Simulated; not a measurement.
# SiO₂: a line through a two-coordinate scan

One line of a two-coordinate grid on SiO₂ (P3_221, No. 154; 9 atoms in the cell): equal normal strain along x and y is varied, at engineering shear strain xy = −20 %.

Program: an electronic-structure code. Level of theory: DFT LDA+D3(BJ), scalar-relativistic, plane waves, PAW. These are calculated values, not measurements.

2 further runs of the same task are left out: 2 set aside as unsound or not needed. Runs told in other sessions of the task aren't counted.

**1. The system as given**

Symmetry: P3_221, No. 154, trigonal system. The conventional cell has a = 4.758 Å, b = 4.758 Å, c = 5.287 Å, α = 90.00°, β = 90.00°, γ = 120.00°. Si (site symmetry 2) has 4 O at 1.61 Å in its first shell of neighbours. O (site symmetry 1) is surrounded by 2 Si at 1.61 Å.

Structure file:

```
Si O
1.0
     4.75821    0.00000    0.00000
    -2.37910    4.12073    0.00000
     0.00000    0.00000    5.28684
Si O
3 6
Direct
  0.45587 0.00000 0.66667
  0.00000 0.45587 0.33333
  0.54413 0.54413 0.00000
  0.28999 0.40561 0.23179
  0.59439 0.88437 0.89846
  0.11563 0.71001 0.56513
  0.40561 0.28999 0.76821
  0.88437 0.59439 0.10154
  0.71001 0.11563 0.43487
```

This cell was relaxed beforehand with the same method: volume 11.52 Å³/atom, gap on the mesh 6.03 eV.

**2. Plan of the line**

The energy is mapped over two homogeneous strains (x along [1 0 0], y along [1 2 0], z along [0 0 1] of the conventional cell).

The axes are (1) engineering shear strain xy: 7 values from −30 to 30 %; (2) equal normal strain along x and y: 7 values from −15 to 15 %.

Nothing else is relaxed (fractional coordinates fixed). Energies count from the relaxed crystal. Points are written as (first, second).

**3. The run at (−20 %, −15 %)**

File input.yaml:

```yaml
crystal:
  lattice:
    - [4.0444771775, -0.4758208444, 0.0]
    - [-2.4343115276, 3.740530403, 0.0]
    - [0.0, 0.0, 5.2868446227]
  atoms:
    - { symbol: Si, position: [0.4558721286, 0.0, 0.6666666667] }
    - { symbol: Si, position: [0.0, 0.4558721286, 0.3333333333] }
    - { symbol: Si, position: [0.5441278714, 0.5441278714, 0.0] }
    - { symbol: O, position: [0.2899859244, 0.4056139689, 0.2317931497] }
    - { symbol: O, position: [0.5943860311, 0.8843719556, 0.8984598164] }
    - { symbol: O, position: [0.1156280444, 0.7100140756, 0.565126483] }
    - { symbol: O, position: [0.4056139689, 0.2899859244, 0.7682068503] }
    - { symbol: O, position: [0.8843719556, 0.5943860311, 0.1015401836] }
    - { symbol: O, position: [0.7100140756, 0.1156280444, 0.434873517] }
basis:
  ecutwfc: 520.0
kpoints:
  mp_grid: { grid: [6, 6, 4] }
hamiltonian:
  xc: lda
  pseudopotentials: { kind: paw, paw: { folder: soft_1 } }
  dispersion: d3bj
scf:
  occupations: { method: gaussian, width: 0.05 }
output:
  forces: true
  stress: true
  eigenvalues: true
  write_density: true
  write_potential: true
  elf: true
  volumetric_format: npy
```

Started as:

```
> dft run input.yaml --threads 2 --pin off --max-ram 4096MiB --backend cpu --events-out ev --progress --plain --runs-dir out
```

The program printed, shortened:

```text
Warning: <dir> the record states the generating functional pbe (its physics header spells it `PBE`), which answers neither for hamiltonian.xc's functional nor for the lda family's — results may be inconsistent (PPs are generated against a specific XC)
[...]
Warning: the engine holds no damping parameters fitted to this dispersion correction and functional, so the run takes those fitted to pbe (hamiltonian.dispersion, under Limitations)
Warning: RAYON_NUM_THREADS=2 ignored (pool sized by the plan → 2); use --threads N
[...]
Pseudopotentials: kind: paw
Pseudopotential: Si, paw, valence charge 4, recommended cutoff 420 eV (normal), <dir>
Pseudopotential: O, paw, valence charge 6, recommended cutoff 420 eV (normal), <dir>
Functional definition: SPW92
[...]
Crystal: 9 atoms, lattice volume = 73.858 Å³
Basis set: ecut = 520 eV, 1995 PW (Γ)
Bands: 33, of which v1, the nominal top of the filled ones, is band 24 counted from 1 (23 counted from 0)
Symmetry: 1 space group operations
Space group: P1 (ITA 1), of the structure as read, at distance tolerance 4.2e-5 Å
k-points: 76 of 144 (time reversal used)
[...]
SCF iter   1: F=—  HF=-5165.562794 eV  |F-HF|=—  |Δ(HF+E_count)|=         —  Δρ=2.29e-1  dr2=2.86e1  ethr=3.10e-3  ⟨swp⟩=6.9  Hψ=13666  notcnv=0  defer=30
[...]
SCF iter   9: F=-5155.005915 eV  HF=-5155.005915 eV  |F-HF|=1.20e-9  |Δ(HF+E_count)|=   7.22e-8  Δρ=3.64e-6  dr2=8.82e-9  ethr=2.08e-10  ⟨swp⟩=17.3  Hψ=21628  notcnv=0
[...]
SCF converged after 9 iterations
Free energy (F): -5155.005915 eV
[...]
E sigma→0 (E₀):  -5155.005915 eV
Fermi energy:    11.234365 eV
[...]
--- Forces (eV/Å), atoms counted from 1 ---
  atom   1  Si    12.89756879    18.79874246    17.33608703
  atom   2  Si     0.36340577    18.95257405    -9.11371210
  atom   3  Si    -8.24019657     0.31698424    -7.32257651
  atom   4  O      3.33793477    -3.53902438     2.63275262
  atom   5  O     -0.47095627     4.76806440    -0.47653238
  atom   6  O    -19.14578326   -21.74186039    -9.72116303
  atom   7  O     -2.28210822    -0.86305758    -2.49294443
  atom   8  O     15.85026007     2.12434379     5.06538939
[...]
--- Stress (GPa, compression-positive) ---
      158.342318      60.614726      -9.918601
       60.614727     167.593473       0.011056
       -9.918599       0.011057     113.863430
  P = ⅓ Tr σ = 146.5997 GPa (1465.997 kbar)
--- Band table (eV; the first three rows and the last of 76) ---
[...]
```

Run time: 36 s. Hardware: 2 threads of Arm Neoverse N1, shared host; peak memory 0.43 GiB.

Density in a lattice plane of the grid's cell (edges 4.07 and 5.29 Å, at 0.116 of the third edge), which holds O.

Ten even steps from '0' (0.04 e/Å³) to '9' (8.41 e/Å³):
```
000000000000000000
000000000000000000
000001100000000000
000012210000000000
000012211000000000
000011110000000000
000000000000000000
000000000000100000
000000000011221000
000000000013564200
000000000025997310
000000000014796310
000000000012343100
000000000000111000
000000000000000000
000000000000000000
000000000000000000
000000000000000000
000000000000000000
000000000000000000
```
Columns run along the first of these edges and rows up along the second, over one cell in 18 and 20 even steps from the bottom left corner. Atoms in the plane (fractional): O at (0.71, 0.43).

ELF in the same plane.

Ten even steps from ' ' (0.01) to '@' (0.85):
```
      ::--==--::..  ::==##%%%%%%**::
    ::++######++::..::==##%%@@%%**::
  ..==##%%@@%%##++::::==##%%%%%%++::
  ::**%%@@@@@@@@##==::--**####**--..
  ::##@@@@@@@@@@%%==::..--====--..  
  ::**%%@@@@@@%%**--..  ........    
  ..==**######**--::....------..    
    ..::------::....--**%%%%##++--..
          ........==%%@@@@@@@@%%**--
..            ..::**@@@@%%##%%@@%%++
..            ..--##@@%%==--**@@@@**
                --##@@%%++++##@@%%==
  ..::::..      ::**%%@@@@%%@@%%**::
..--++++--..    ..==##%%@@@@%%**::..
--++****==::      ..--++****==::....
==++**++--..          ........    ::
--====--::..                      ..
....::....                          
                      ..::----::..  
          ..        ..--++####**--..
```
Columns run along the first of these edges and rows up along the second, over one cell in 18 and 20 even steps from the bottom left corner. Atoms in the plane (fractional): O at (0.71, 0.43).

Both are smooth fields of the valence electrons: close to the nuclei they are not physical.

Maxima of ELF outside the ion cores: 0.87 beside O, off the lines to its neighbours, 0.6 Å from O; 0.86 on the O–Si line, 0.7 Å from O; 0.86 between the atoms, 0.7 Å from O.

Energy on the map's scale: 1623 meV/atom.

**4. The run at (−20 %, −10 %)**

input.yaml: that of step 3 with these lines changed.

```diff
@@ -2,4 +2,4 @@
   lattice:
-    - [4.0444771775, -0.4758208444, 0.0]
-    - [-2.4343115276, 3.740530403, 0.0]
+    - [4.2823875997, -0.4758208444, 0.0]
+    - [-2.5532667387, 3.9465668724, 0.0]
     - [0.0, 0.0, 5.2868446227]
@@ -29,5 +29 @@
   eigenvalues: true
-  write_density: true
-  write_potential: true
-  elf: true
-  volumetric_format: npy
```

Started as:

```
> dft run input.yaml --threads 2 --pin off --max-ram 4096MiB --backend cpu --events-out ev --progress --plain --runs-dir out
```

The program printed, shortened:

```text
[...]
SCF converged after 9 iterations
Free energy (F): -5162.305278 eV
[...]
E sigma→0 (E₀):  -5162.305278 eV
Fermi energy:    9.284138 eV
[...]
--- Forces (eV/Å), atoms counted from 1 ---
  atom   1  Si     7.30519890    12.68550713    12.46309276
  atom   2  Si     1.06656491    11.67768856    -6.47926266
  atom   3  Si    -4.46032054     1.63331396    -5.38525774
  atom   4  O      0.31121057    -1.94054260     2.74438467
  atom   5  O      0.15078332     2.09346021    -0.15862328
  atom   6  O    -12.36708923   -14.26914422    -6.11599857
  atom   7  O     -0.52999491    -1.84660637    -2.19619004
  atom   8  O      9.79994130     1.25461948     3.29165039
[...]
--- Stress (GPa, compression-positive) ---
       85.244052      47.181079      -8.274124
       47.181079      91.322420      -0.026204
       -8.274124      -0.026204      60.295373
  P = ⅓ Tr σ = 78.9539 GPa (789.539 kbar)
--- Band table (eV; the first three rows and the last of 76) ---
[...]
```

Wall time 29 s (2 threads of Arm Neoverse N1, shared host); peak memory 0.44 GiB.

On the map this point reads 812 meV/atom.

**5. The run at (−20 %, −5 %)**

input.yaml: that of step 4 with these lines changed.

```diff
@@ -2,4 +2,4 @@
   lattice:
-    - [4.2823875997, -0.4758208444, 0.0]
-    - [-2.5532667387, 3.9465668724, 0.0]
+    - [4.5202980219, -0.4758208444, 0.0]
+    - [-2.6722219498, 4.1526033419, 0.0]
     - [0.0, 0.0, 5.2868446227]
```

Started as:

```
> dft run input.yaml --threads 2 --pin off --max-ram 4096MiB --backend cpu --events-out ev --progress --plain --runs-dir out
```

The program printed, shortened:

```text
[...]
SCF converged after 9 iterations
Free energy (F): -5166.247723 eV
[...]
E sigma→0 (E₀):  -5166.247723 eV
Fermi energy:    7.597950 eV
[...]
--- Forces (eV/Å), atoms counted from 1 ---
  atom   1  Si     3.72368976     8.14063960     8.90464051
  atom   2  Si     1.24765024     6.79487213    -4.57025062
  atom   3  Si    -1.96370444     2.11089813    -3.93364819
  atom   4  O     -1.63259989    -0.73283759     2.45850381
  atom   5  O      0.37412453     0.31076617    -0.12446949
  atom   6  O     -7.38985730    -8.95790751    -3.84429582
  atom   7  O      0.67107222    -2.26962206    -1.71077695
  atom   8  O      5.58062972     0.49009603     2.22661251
[...]
--- Stress (GPa, compression-positive) ---
       36.392577      36.742757      -6.806170
       36.742757      40.152483      -0.087509
       -6.806170      -0.087509      26.174543
  P = ⅓ Tr σ = 34.2399 GPa (342.399 kbar)
--- Band table (eV; the first three rows and the last of 76) ---
[...]
```

Wall time 31 s (2 threads of Arm Neoverse N1, shared host); peak memory 0.46 GiB.

Energy on the map's scale: 374 meV/atom.

**6. Grid point (−20 %, 0 %)**

input.yaml: that of step 5 with these lines changed.

```diff
@@ -2,4 +2,4 @@
   lattice:
-    - [4.5202980219, -0.4758208444, 0.0]
-    - [-2.6722219498, 4.1526033419, 0.0]
+    - [4.7582084441, -0.4758208444, 0.0]
+    - [-2.7911771609, 4.3586398113, 0.0]
     - [0.0, 0.0, 5.2868446227]
```

Started as:

```
> dft run input.yaml --threads 2 --pin off --max-ram 4096MiB --backend cpu --events-out ev --progress --plain --runs-dir out
```

The program printed, shortened:

```text
[...]
SCF converged after 9 iterations
Free energy (F): -5167.748632 eV
[...]
E sigma→0 (E₀):  -5167.748632 eV
Fermi energy:    6.108676 eV
[...]
--- Forces (eV/Å), atoms counted from 1 ---
  atom   1  Si     1.60836312     4.81269373     6.29253637
  atom   2  Si     1.08940121     3.67645498    -3.18343107
  atom   3  Si    -0.42928759     2.01116131    -2.84418256
  atom   4  O     -2.75250095     0.17955591     1.95963702
  atom   5  O      0.34131445    -0.81063100    -0.24512053
  atom   6  O     -3.79581006    -5.27962885    -2.46534492
  atom   7  O      1.45490086    -2.30369029    -1.15607901
  atom   8  O      2.73667294    -0.15930134     1.62669144
[...]
--- Stress (GPa, compression-positive) ---
        4.212294      28.664800      -5.450482
       28.664800       6.304349      -0.150969
       -5.450481      -0.150969       4.730066
  P = ⅓ Tr σ = 5.0822 GPa (50.822 kbar)
--- Band table (eV; the first three rows and the last of 76) ---
[...]
```

It took 34 s on 2 threads of Arm Neoverse N1, shared host; peak memory 0.49 GiB.

Energy on the map's scale: 207 meV/atom.

**7. Point (−20 %, 5 %)**

input.yaml: that of step 6 with these lines changed.

```diff
@@ -2,4 +2,4 @@
   lattice:
-    - [4.7582084441, -0.4758208444, 0.0]
-    - [-2.7911771609, 4.3586398113, 0.0]
+    - [4.9961188663, -0.4758208444, 0.0]
+    - [-2.910132372, 4.5646762808, 0.0]
     - [0.0, 0.0, 5.2868446227]
```

Started as:

```
> dft run input.yaml --threads 2 --pin off --max-ram 4096MiB --backend cpu --events-out ev --progress --plain --runs-dir out
```

The program printed, shortened:

```text
Warning: <dir> the record states the generating functional pbe (its physics header spells it `PBE`), which answers neither for hamiltonian.xc's functional nor for the lda family's — results may be inconsistent (PPs are generated against a specific XC)
[...]
Warning: the engine holds no damping parameters fitted to this dispersion correction and functional, so the run takes those fitted to pbe (hamiltonian.dispersion, under Limitations)
Warning: RAYON_NUM_THREADS=2 ignored (pool sized by the plan → 2); use --threads N
[...]
[... 4 set-up lines as earlier in the session ...]
[...]
Crystal: 9 atoms, lattice volume = 113.249 Å³
Basis set: ecut = 520 eV, 3043 PW (Γ)
Bands: 33, of which v1, the nominal top of the filled ones, is band 24 counted from 1 (23 counted from 0)
[... 1 set-up line as earlier in the session ...]
Space group: P1 (ITA 1), of the structure as read, at distance tolerance 4.8e-5 Å
k-points: 76 of 144 (time reversal used)
[...]
SCF iter   1: F=—  HF=-5171.720518 eV  |F-HF|=—  |Δ(HF+E_count)|=         —  Δρ=1.19e-1  dr2=1.46e1  ethr=3.10e-3  ⟨swp⟩=6.2  Hψ=12560  notcnv=0  defer=25
[...]
SCF iter  10: F=-5167.497875 eV  HF=-5167.497875 eV  |F-HF|=1.66e-8  |Δ(HF+E_count)|=   5.34e-8  Δρ=5.17e-6  dr2=2.37e-8  ethr=2.08e-10  ⟨swp⟩=11.9  Hψ=12578  notcnv=0
[...]
SCF converged after 10 iterations
Free energy (F): -5167.497875 eV
[...]
E sigma→0 (E₀):  -5167.497875 eV
Fermi energy:    4.779714 eV
[...]
--- Forces (eV/Å), atoms counted from 1 ---
  atom   1  Si     0.53983330     2.43135980     4.37514022
  atom   2  Si     0.73286965     1.83516624    -2.17874862
  atom   3  Si     0.40614990     1.54145914    -2.02668698
  atom   4  O     -3.27028319     0.86287404     1.37614249
  atom   5  O      0.15737095    -1.45160805    -0.43423755
  atom   6  O     -1.26515079    -2.82576170    -1.67540041
  atom   7  O      1.92603312    -2.08327873    -0.60785304
  atom   8  O      0.90547989    -0.69103013     1.31883702
[...]
--- Stress (GPa, compression-positive) ---
      -16.460072      22.434042      -4.210226
       22.434042     -15.513893      -0.199827
       -4.210226      -0.199827      -8.353315
  P = ⅓ Tr σ = -13.4424 GPa (-134.424 kbar)
--- Band table (eV; the first three rows and the last of 76) ---
[...]
```

Run time: 31 s. Hardware: 2 threads of Arm Neoverse N1, shared host; peak memory 0.52 GiB.

That is 235 meV/atom from the zero.

[end of part 1 of 2]
